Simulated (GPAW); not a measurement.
# TiSe (P6_3/mmc) in GPAW: single point with PBE

Aim: the single point of TiSe with PBE.

All numbers are computed with GPAW 26.7.0; they aren't measurements. Logs are shortened: lines on timing, memory, paths and dates and some standing lists are left out, and cuts for length are marked. The log counts tension as positive stress, the text compression.

## (1) The undisturbed crystal

The structure is hexagonal, space group P6_3/mmc (No. 194). The conventional cell has a = 3.559 Å, b = 3.559 Å, c = 6.220 Å, α = 90.00°, β = 90.00°, γ = 120.00°. Se (site symmetry -6m2) is surrounded by 6 Ti at 2.58 Å. Around Ti (site symmetry -3m) lie 6 Se at 2.58 Å.

## (2) Single point, PBE (atoms moved at random, drawn with an rms of 0.05 Å)

Input file run.py:

```python
from ase import Atoms
from ase.dft.bandgap import bandgap
from ase.io import write
from ase.units import GPa
from gpaw import GPAW, PW

atoms = Atoms(['Se', 'Se', 'Ti', 'Ti'],
              cell=[[3.559, 0.0, 0.0],
                    [-1.7795, 3.0821844121, 0.0],
                    [0.0, 0.0, 6.22]],
              scaled_positions=[[0.656519, 0.338641, 0.746998],
                                [0.33367, 0.659905, 0.248084],
                                [-0.000985, -0.004712, 0.503616],
                                [-0.012692, 0.006095, -0.001275]],
              pbc=True)

calc = GPAW(mode=PW(600),
            xc='PBE',
            kpts={'size': (9, 9, 5), 'gamma': True},
            occupations={'name': 'fermi-dirac', 'width': 0.05},
            nbands=34,
            convergence={'density': 1e-05, 'energy': 1e-05},
            maxiter=150,
            txt='gpaw.txt')
atoms.calc = calc
energy = atoms.get_potential_energy()
forces = atoms.get_forces()
stress = atoms.get_stress()
calc.write('gs.gpw')
write('result.traj', atoms)
print(f'Energy: {energy:.6f} eV')
print('Forces (eV/A):')
print(forces.round(4))
print('Stress (GPa):', (stress / GPa).round(3))
print('Fermi level:', round(calc.get_fermi_level(), 4), 'eV')
print(f'Gap: {bandgap(calc)[0]:.4f} eV, direct: {bandgap(calc, direct=True)[0]:.4f} eV')
```

Potentials or basis: GPAW PAW data sets (gpaw-data 1.2.1), pw.

The run is started by

```
$ OMP_NUM_THREADS=1 python run.py
```

gpaw.txt:

```text
__  _  _
 | _ |_)|_||  |
 |__||  | ||/\| - 26.7.0

Input parameters:
  mode=PW(ecut=600.0),
  convergence={'density': 1e-05, 'energy': 1e-05},
  kpts=MonkhorstPack(size=(9, 9, 5), gamma=True),
  maxiter=150,
  nbands=34,
  occupations=Occupations(name='fermi-dirac', width=0.05),
  xc=XC(name='PBE')

Diagonalizing LCAO Hamiltonian
Converting LCAO to pw mode

            Se

       Ti
         Se

       Ti

Atoms  # Å, Bohr magnetons
|   | symbol |         x |         y |         z |    initial magnetic moments |
|---|--------|-----------|-----------|-----------|-----------------------------|
| 0 |     Se |  1.733939 |  1.043754 |  4.646328 | ( 0.0000,  0.0000,  0.0000) |
| 1 |     Se |  0.013231 |  2.033949 |  1.543082 | ( 0.0000,  0.0000,  0.0000) |
| 2 |     Ti |  0.004879 | -0.014523 |  3.132492 | ( 0.0000,  0.0000,  0.0000) |
| 3 |     Ti | -0.056017 |  0.018786 | -0.007931 | ( 0.0000,  0.0000,  0.0000) |

Unit cell  # Å
| periodic |         x |        y |        z |  lengths |     angles |
|----------|-----------|----------|----------|----------|------------|
|      yes |  3.559000 | 0.000000 | 0.000000 | 3.559000 |  90.000000 |
|      yes | -1.779500 | 3.082184 | 0.000000 | 3.559000 |  90.000000 |
|      yes |  0.000000 | 0.000000 | 6.220000 | 6.220000 | 120.000000 |

Number of symmetries: 1
Symmetry operations  # r_c * U_cc + t_c -> r_c
|   | kind |            matrix            |
|---|------|------------------------------|
| 0 |  E   |  1, 0, 0,  0, 1, 0,  0, 0, 1 |

BZ-sampling:
  Number of BZ points: 405
  Number of IBZ points: 203

  Monkhorst-Pack size: [9, 9, 5]
  Monkhorst-Pack shift: [0, 0, 0]

K-points  # in reciprocal-cell coordinates
|     |                                coordinates |     weight |
|-----|--------------------------------------------|------------|
|   0 | (  0.00000000,   0.00000000,   0.00000000) | 0.00246914 |
|   1 | (  0.00000000,   0.00000000,   0.20000000) | 0.00493827 |
|   2 | (  0.00000000,   0.00000000,   0.40000000) | 0.00493827 |
|   3 | (  0.00000000,   0.11111111,  -0.40000000) | 0.00493827 |
|   4 | (  0.00000000,   0.11111111,  -0.20000000) | 0.00493827 |
|   5 | (  0.00000000,   0.11111111,   0.00000000) | 0.00493827 |
|   6 | (  0.00000000,   0.11111111,   0.20000000) | 0.00493827 |
|   7 | (  0.00000000,   0.11111111,   0.40000000) | 0.00493827 |
|   8 | (  0.00000000,   0.22222222,  -0.40000000) | 0.00493827 |
|   9 | (  0.00000000,   0.22222222,  -0.20000000) | 0.00493827 |
| ... |                                            |            |
| 202 | (  0.44444444,   0.44444444,   0.40000000) | 0.00493827 |

Plane wave coefficients: 2292
Cutoff: 600.0 eV

Spin-components: 1 (collinear spins)
Bands:           34
Projectors:      22
Spin-degeneracy: 2
Datatype:        complex128

Parallelization:
  kpt:    1
  domain: 1
  band:   1

Density:
  Valence electrons: 36.0
  Components: 1
  Grid points: [21 21 36]
  Charge: 0.0  # |e|

Potential:
  Grid points: [21 21 36]

species:
  Se:
    name:    Selenium
    Z:       34.0
    valence: 6
    core:    28
    charge:  0.0  # [|e|]
    compensation charges:
      type: gauss
      rc: 0.27  # [Å]
      lmax: 2
    cutoffs:
      filter: 1.77  # [Å]
      core: 2.67  # [Å]
    projectors
    | kind |    occ | energy [eV] | rcut [Å] |
    |------|--------|-------------|----------|
    |   4s |  2.000 |     -17.277 |    0.847 |
    |   4p |  4.000 |      -6.512 |    1.005 |
    |    s |        |       9.935 |    0.847 |
    |    p |        |      20.699 |    1.005 |
    |    d |        |       0.000 |    0.847 |

    Using partial waves for Se as LCAO basis

  Ti:
    name:    Titanium
    Z:       22.0
    valence: 12
    core:    10
    charge:  0.0  # [|e|]
    compensation charges:
      type: gauss
      rc: 0.38  # [Å]
      lmax: 2
    cutoffs:
      filter: 2.23  # [Å]
      core: 1.02  # [Å]
    projectors
    | kind |    occ | energy [eV] | rcut [Å] |
    |------|--------|-------------|----------|
    |   3s |  2.000 |     -62.623 |    1.270 |
    |   4s |  2.000 |      -4.466 |    1.270 |
    |   3p |  6.000 |     -38.862 |    1.058 |
    |   4p |  0.000 |      -1.466 |    1.058 |
    |   3d |  2.000 |      -4.258 |    1.058 |
    |    d |        |      22.953 |    1.058 |

    Using partial waves for Ti as LCAO basis

Reference energy: -178655.092824  # eV

eigensolver:
  PPCG
  Converge bands: occupied
  niter=2

density mixing:
  MSR1-Mixer
  Pratt-step length: 0.05
  Maximum mixing coefficient: 0.75
  Old densities: 10
  SVD Regularization: 0.005
  Good broyden scale: 1.0
  Trust region scale: 1.0
  Backstep threshold: 4.0
  History deletion threshold: 6.0
  Fourier metric: weight=20.0, sigma=0.015

occupation numbers:
  Fermi-Dirac:
    width: 0.0500  # eV

poisson solver:
  ecut: 4800.0  # eV

xc functional:
  name: PBE with 2 nearest neighbor stencil

convergence criteria:
- Maximum integral of absolute [dens]ity change: 1e-05 electrons / valence electron
- Maximum [total energy] change in last 3 cyles: 1e-05 eV / valence electron
- Maximum integral of absolute [eigenst]ate change: 4e-08 eV^2 / valence electron
maximum number of iterations: 150

SCF iterations
|iter     | |      energy | eigst |  dens |
|---------|-|-------------|-------|-------|
|iter:   1| |  -24.427834 | +0.40 |       |
|iter:   2| |  -24.461120 | -2.33 | -1.45 |
|iter:   3| |  -24.932121 | -1.40 | -1.47 |
|iter:   4| |  -25.268085 | -1.84 | -1.32 |
|iter:   5| |  -24.409855 | -2.36 | -1.16 |
|iter:   6| |  -24.405017 | -3.08 | -1.81 |
|iter:   7| |  -24.406224 | -3.83 | -2.32 |
|iter:   8| |  -24.406074 | -4.50 | -2.74 |
|iter:   9| |  -24.406082c| -5.42 | -3.34 |
|iter:  10| |  -24.406077c| -6.24 | -3.70 |
|iter:  11| |  -24.406075c| -7.51c| -4.32 |
|iter:  12| |  -24.406076c| -8.20c| -4.94 |
|iter:  13| |  -24.406076c| -8.77c| -5.43c|

Converged in 13 steps
Energy contributions relative to reference atoms: (reference = -178655.092824)

Energy contributions:
  Kinetic:          40.245860
  Coulomb:         -35.353029
  Zero:             -0.167591
  External:          0.000000
  Xc:              -29.114319
  Entropy:          -0.033994
  Spinorbit:         0.000000
  ----------------------------
  Free energy:     -24.423073
  Extrapolated:    -24.406076

dipole moment: (21.791375, 0.038581, 19.468451)  # |e|*Ang

Fermi level: 10.348
Eigenvalues  # (at kpt = [0.000, 0.000, 0.000])
| band index |      eig [eV] | occ [0-2] |
|------------|---------------|-----------|
|          0 |       -47.036 |     2.000 |
|        ... |               |           |
|         13 |         7.969 |     2.000 |
|         14 |         8.479 |     2.000 |
|         15 |         8.585 |     2.000 |
|         16 |         8.675 |     2.000 |
|         17 |         9.889 |     2.000 |
|         18 |         9.895 |     2.000 |
[... 8 lines left out ...]
|         27 |        14.405 |     0.000 |
|         28 |        17.361 |     0.000 |
|        ... |               |           |
|         33 |        22.201 |     0.000 |

No gap
No difference between direct/indirect transitions

Forces  # eV/Ang
|        x |        y |        z |
|----------|----------|----------|
|  0.22932 | -0.15575 |  0.22094 |  # Se   0
| -0.31859 |  0.19185 |  0.12047 |  # Se   1
| -0.25560 |  0.14775 | -0.37780 |  # Ti   2
|  0.34483 | -0.18384 |  0.03634 |  # Ti   3

Stress tensor  # eV/Ang^3
|         x |         y |         z |
|-----------|-----------|-----------|
| -0.004423 | -0.006269 | -0.000611 |
| -0.006269 | -0.012336 |  0.000405 |
| -0.000611 |  0.000405 | -0.071761 |

# Writing to gs.gpw (mode='')
```

Run time: 5.3 min. Hardware: 1 thread of Arm Neoverse V2, shared host; peak memory 0.51 GiB.

Results:

- Free energy: -24.4231 eV
- Pressure: 4.7 GPa
- Largest force: 0.479 eV/Å
- Band gap on the k mesh: none (metal or under the smearing width)

Forces on the atoms (eV/Å):
```
Se   0.229 -0.156  0.221
Se  -0.319  0.192  0.120
Ti  -0.256  0.148 -0.378
Ti   0.345 -0.184  0.036
```

Levels at points of the mesh, in eV from the Fermi level:
| k point | band 15 | band 16 | band 17 | band 18 | band 19 | band 20 | band 21 | band 22 |
| --- | --- | --- | --- | --- | --- | --- | --- | --- |
| (0.00, 0.00, 0.00) | -1.87 | -1.76 | -1.67 | -0.46 | -0.45 | -0.42 | -0.42 | 1.17 |
